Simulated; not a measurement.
**ThIr3B2 (ThB2Ir3-type): a single-point run**

Aim: a sound single-point run of ThIr3B2 (ThB2Ir3-type). The structure is shown as the input types it.

Computed with an electronic-structure code (DFT PBE, scalar-relativistic, plane waves, PAW, unless a step's input says otherwise).

## 1. The system as given

The structure is hexagonal, space group P6/mmm (No. 191). Conventional cell: a = 5.454 Å, b = 5.454 Å, c = 3.224 Å, α = 90.00°, β = 90.00°, γ = 120.00°. Th (site symmetry 6/mmm) is surrounded by 6 B at 3.15 Å and 12 Ir at 3.17 Å and 2 Th at 3.22 Å. B (site symmetry -6m2) is surrounded by 6 Ir at 2.25 Å and 3 Th at 3.15 Å. Ir (site symmetry mmm) is surrounded by 4 B at 2.25 Å.

Structure file:

```
Th B Ir
1.0
     5.45407    0.00000    0.00000
    -2.72704    4.72337    0.00000
     0.00000    0.00000    3.22399
Th B Ir
1 2 3
Direct
  0.00000 0.00000 0.00000
  0.33333 0.66667 0.00000
  0.66667 0.33333 0.00000
  0.50000 0.00000 0.50000
  0.50000 0.50000 0.50000
  0.00000 0.50000 0.50000
```

## 2. Running it

Input file input.yaml:

```yaml
crystal:
  lattice:
    - [5.454072650346, 2.889444216287e-11, 0.0]
    - [-2.727036325198, 4.723365469271, 0.0]
    - [0.0, 0.0, 3.223994998838]
  atoms:
    - { symbol: Th, position: [-8.563798873013e-36, 2.490553643578e-35, 0.0] }
    - { symbol: B, position: [0.3333333333333, 0.6666666666667, 0.0] }
    - { symbol: B, position: [0.6666666666667, 0.3333333333333, 0.0] }
    - { symbol: Ir, position: [0.5, 0.0, 0.5] }
    - { symbol: Ir, position: [0.5, 0.5, 0.5] }
    - { symbol: Ir, position: [0.0, 0.5, 0.5] }
basis:
  ecutwfc: 420
  ecutrho_ratio: 1
kpoints:
  mp_grid: { grid: [6, 6, 8] }
hamiltonian:
  xc: pbe
scf:
  occupations: { method: gaussian, width: 0.05 }
  max_iter: 60
output:
  forces: true
  stress: true
```

Command:

```sh
dft run input.yaml --threads 8 --pin off --max-ram 12288MiB --backend cpu --events-out ev --progress --plain --runs-dir out
```

The program printed:

```text
Warning: basis.ecutrho_ratio = 1 (ecutrho = 420 eV) is below the records' recommended 1680 eV
settings of this run that can trade accuracy for cost: basis.ecutrho_ratio < 4. Do not mix this run's numbers with those of runs without the same settings; the input reference describes each key
Warning: RAYON_NUM_THREADS=8 ignored (pool sized by the plan → 8); use --threads N
Engine: dft, aarch64-unknown-linux-gnu
Pseudopotentials: kind: paw
Pseudopotential: Th, paw, valence charge 12, recommended cutoff 420 eV (normal), Th.paw
Pseudopotential: B, paw, valence charge 3, recommended cutoff 420 eV (normal), B.paw
Pseudopotential: Ir, paw, valence charge 17, recommended cutoff 420 eV (normal), Ir.paw
Functional definition: PBE
  parameter kappa = 0.804
  parameter beta = 0.06672455060314922
  exchange = pbe_x(kappa = kappa, mu = beta*pi^2/3)
  correlation = pbe_c(beta = beta)
Crystal: 6 atoms, lattice volume = 83.055 Å³
Basis set: ecut = 420 eV, 1601 PW (Γ), exchange–correlation on 60×60×32 points (8 copies of the dense FFT grid, shifted against one another)
Bands: 41, of which v1, the nominal top of the filled ones, is band 35 counted from 1 (34 counted from 0)
Symmetry: 24 space group operations
Space group: P6/mmm (ITA 191), of the structure as read, at distance tolerance 4.4e-5 Å
k-points: 35 of 288
Non-local potential: Th, projectors of the file, l = 0: 3, l = 1: 2, l = 2: 2, l = 3: 3
Non-local potential: B, projectors of the file, l = 0: 2, l = 1: 2, l = 2: 1
Non-local potential: Ir, projectors of the file, l = 0: 3, l = 1: 2, l = 2: 2, l = 3: 1
PAW form: soft (Blöchl's): semilocal exchange-correlation on the pseudo side does not see the compensation charge
PAW one-centre angular grid: Th, 590 points (default); XC on 64 Gauss nodes
PAW one-centre angular grid: B, 110 points (default); XC on 64 Gauss nodes
PAW one-centre angular grid: Ir, 590 points (default); XC on 64 Gauss nodes
Initial density: superposition of atomic densities (neutral atoms: chi_scale 0, normalization atom), corrected by the library's trained network
Initial wavefunctions: pseudopotential atomic-orbital guess
Functional: x = pbe(κ = 0.804, μ = 0.2195149727645171), c = pbe(β = 0.06672455060314922)
SCF iter   1: F=—  HF=-49356.286642 eV  |F-HF|=—  |Δ(HF+E_count)|=         —  Δρ=4.71e-3  dr2=5.16e-3  ethr=1.77e-3  ⟨swp⟩=5.1  Hψ=4941  notcnv=0
preconditioner: auto → Kerker (q_TF=auto, 2.645 Å⁻¹)  [metal: Δε(μ)=0.021 eV  Ē_g=7.930 eV  σ=0.050 eV  W_gap=0.23  n_scr=26 (ndim 8)  ℏωp=26.7 eV  f_vac=0.000  D(μ)=3.26/eV (n_scr^D=32)]
SCF iter   2: F=—  HF=-49356.290619 eV  |F-HF|=—  |Δ(HF+E_count)|=   3.98e-3  Δρ=2.71e-3  dr2=2.08e-3  ethr=7.48e-6  ⟨swp⟩=2.1  Hψ=2908  notcnv=0  defer=1
SCF iter   3: F=—  HF=-49356.291959 eV  |F-HF|=—  |Δ(HF+E_count)|=   1.34e-3  Δρ=3.44e-4  dr2=1.09e-4  ethr=3.02e-6  ⟨swp⟩=2.0  Hψ=2594  notcnv=0  defer=1
SCF iter   4: F=—  HF=-49356.291956 eV  |F-HF|=—  |Δ(HF+E_count)|=   2.36e-6  Δρ=1.24e-4  dr2=1.51e-5  ethr=1.58e-7  ⟨swp⟩=1.3  Hψ=1433  notcnv=0  defer=1
SCF iter   5: F=—  HF=-49356.291648 eV  |F-HF|=—  |Δ(HF+E_count)|=   3.08e-4  Δρ=3.47e-5  dr2=1.02e-6  ethr=2.18e-8  ⟨swp⟩=2.0  Hψ=2602  notcnv=0  defer=1
SCF iter   6: F=-49356.291648 eV  HF=-49356.291648 eV  |F-HF|=1.35e-8  |Δ(HF+E_count)|=   1.05e-7  Δρ=6.65e-6  dr2=4.51e-8  ethr=1.45e-10  ⟨swp⟩=3.5  Hψ=5474  notcnv=0
SCF 1 converged in 6 iterations: F = -49356.291648 eV  dr2 = 4.51e-8
SCF converged after 6 iterations
Free energy (F): -49356.291648 eV
Harris-Foulkes:  -49356.291648 eV  (|F-HF|=1.35e-8)
Internal energy: -49356.287485 eV  (E = F + TS)
E sigma→0 (E₀):  -49356.289566 eV
Entropy (-TS):   -0.004164 eV (-0.694 meV/atom)
Fermi energy:    21.209844 eV
--- Per-component energies (eV) ---
  E_band       = -329.088890
  E_kinetic    = 2196.718378
  E_local      = -4789.187738  (includes V_loc(G=0)·N_el)
  E_nonlocal   = 400.137672
  E_hartree    = 1885.586400
  E_xc         = -1260.740258
  E_vxc        = -1159.114680  (∫ρ·V_xc dr)
  E_paw        = -39877.366771  (= ΣΔE_a)
  E_vpaw       = -748.913626  (= ΣTr[D̂ρ^β])
  E_aug_tail   = 0.097090  (compensation charges beyond the density's cutoff)
  E_ewald      = -7911.532258
  E_smearing   = -0.004164  (= −TS)
  E_closure    = -0.000000  (closes the sum)
  Σ components = -49356.291648   (vs F -49356.291648, Δ=0.00e0)
--- Forces (eV/Å), atoms counted from 1 ---
  atom   1  Th    -0.00000000     0.00000000     0.00000000
  atom   2  B      0.00000000     0.00000000    -0.00000000
  atom   3  B     -0.00000000    -0.00000000     0.00000000
  atom   4  Ir    -0.00000000     0.00000000     0.00000000
  atom   5  Ir    -0.00000000     0.00000000     0.00000000
  atom   6  Ir    -0.00000000    -0.00000000     0.00000000
  max |Σ_I F_I| component: 3.70e-17 eV/Å
--- Stress (GPa, compression-positive) ---
       11.346228      -0.000000       0.000000
        0.000000      11.346228      -0.000000
        0.000000      -0.000000      12.006595
  P = ⅓ Tr σ = 11.5664 GPa (115.664 kbar)
settings of this run that can trade accuracy for cost: basis.ecutrho_ratio < 4. Do not mix this run's numbers with those of runs without the same settings; the input reference describes each key
```

Wall time 1 s (8 threads of Arm Neoverse V2, shared host); peak memory 0.6 GiB.

## 3. Checking the result

The program finished normally, with warnings (cutoff below recommended). Its log warns: «basis.ecutrho_ratio = 1 (ecutrho = 420 eV) is below the records' recommended 1680 eV»

In the input, basis.ecutrho_ratio is 1. The grid or cutoff for the density and potential is too coarse for the wavefunction basis: a density holds Fourier components up to twice the waves' wavevector.

To check: set basis.ecutrho_ratio to 4.

## 4. A check with that setting changed

Besides the cure, the input differs in crystal.lattice, scf.max_iter, output requests.

Input file input.yaml:

```yaml
crystal:
  lattice:
    - [5.4489998947, 0.0, 0.0]
    - [-2.7244999474, 4.7189723341, 0.0]
    - [0.0, 0.0, 3.2300005601]
  atoms:
    - { symbol: Th, position: [0.0, 0.0, 0.0] }
    - { symbol: B, position: [0.3333333333, 0.6666666667, 0.0] }
    - { symbol: B, position: [0.6666666667, 0.3333333333, 0.0] }
    - { symbol: Ir, position: [0.5, 0.0, 0.5] }
    - { symbol: Ir, position: [0.5, 0.5, 0.5] }
    - { symbol: Ir, position: [0.0, 0.5, 0.5] }
basis:
  ecutwfc: 420
  ecutrho_ratio: 4
kpoints:
  mp_grid: { grid: [6, 6, 8] }
hamiltonian:
  xc: pbe
scf:
  occupations: { method: gaussian, width: 0.05 }
output:
  forces: true
  stress: true
  eigenvalues: true
```

Command:

```sh
dft run input.yaml --threads 8 --pin off --max-ram 12288MiB --backend cpu --events-out ev --progress --plain --runs-dir out
```

From the output:

```text
[...]
Basis set: ecut = 420 eV, 1625 PW (Γ), exchange–correlation on 80×80×48 points (8 copies of the dense FFT grid, shifted against one another)
[...]
k-points: 35 of 288
[...]
SCF iter   1: F=—  HF=-49355.563879 eV  |F-HF|=—  |Δ(HF+E_count)|=         —  Δρ=3.50e-3  dr2=4.02e-3  ethr=1.77e-3  ⟨swp⟩=4.7  Hψ=5060  notcnv=0  defer=1
preconditioner: auto → Kerker (q_TF=auto, 2.645 Å⁻¹)  [metal: Δε(μ)=0.027 eV  Ē_g=8.089 eV  σ=0.050 eV  W_gap=0.29  n_scr=26 (ndim 8)  ℏωp=26.7 eV  f_vac=0.000  D(μ)=3.37/eV (n_scr^D=32)]
SCF iter   2: F=—  HF=-49355.566210 eV  |F-HF|=—  |Δ(HF+E_count)|=   2.33e-3  Δρ=1.97e-3  dr2=1.45e-3  ethr=5.82e-6  ⟨swp⟩=2.2  Hψ=2572  notcnv=0  defer=2
[...]
SCF iter   5: F=—  HF=-49355.566791 eV  |F-HF|=—  |Δ(HF+E_count)|=   7.91e-7  Δρ=2.16e-5  dr2=4.66e-7  ethr=7.72e-9  ⟨swp⟩=2.1  Hψ=2102  notcnv=0  defer=2
SCF iter   6: F=-49355.566791 eV  HF=-49355.566791 eV  |F-HF|=3.38e-9  |Δ(HF+E_count)|=   4.50e-8  Δρ=3.37e-6  dr2=8.98e-9  ethr=1.45e-10  ⟨swp⟩=8.9  Hψ=5798  notcnv=0
[...]
SCF converged after 6 iterations
Free energy (F): -49355.566791 eV
[...]
E sigma→0 (E₀):  -49355.564638 eV
[...]
Fermi energy:    21.208038 eV
[...]
  P = ⅓ Tr σ = 4.5251 GPa (45.251 kbar)
[...]
```

Run time: 0.8 s. Hardware: 8 threads of Arm Neoverse V2, shared host; peak memory 0.55 GiB.

| run | ending | energy change | pressure (GPa) | gap (eV) | force (eV/Å) | cycles | time |
| --- | --- | --- | --- | --- | --- | --- | --- |
| first try | converged | -120.8 meV/atom (other cell) | 11.6 | 0.00 | 0.00 | 6 | 1 s |
| second try | converged | 0 | 4.5 | 0.00 | 0.00 | 6 | 0.8 s |

## 5. Summary of results

```
                           quantity                      value
                          first try    converged, 6 SCF cycles
                 fault in the input    density grid too coarse
                         second try    converged, 6 SCF cycles
energy (zero set by the potentials)             -49355.5668 eV
                           pressure                   4.53 GPa
                    gap on the mesh  none (metal on this mesh)
                      largest force                 0.000 eV/Å
```

What this shows: Both runs converge, but the first lies -120.8 meV/atom from the second; on mending, the pressure goes from 11.6 to 4.5 GPa. The second, on usual settings, is the one to trust of the two, though its own convergence isn't tested here. The reference has no spin polarisation; with Ir present, a magnetic state may lie lower.
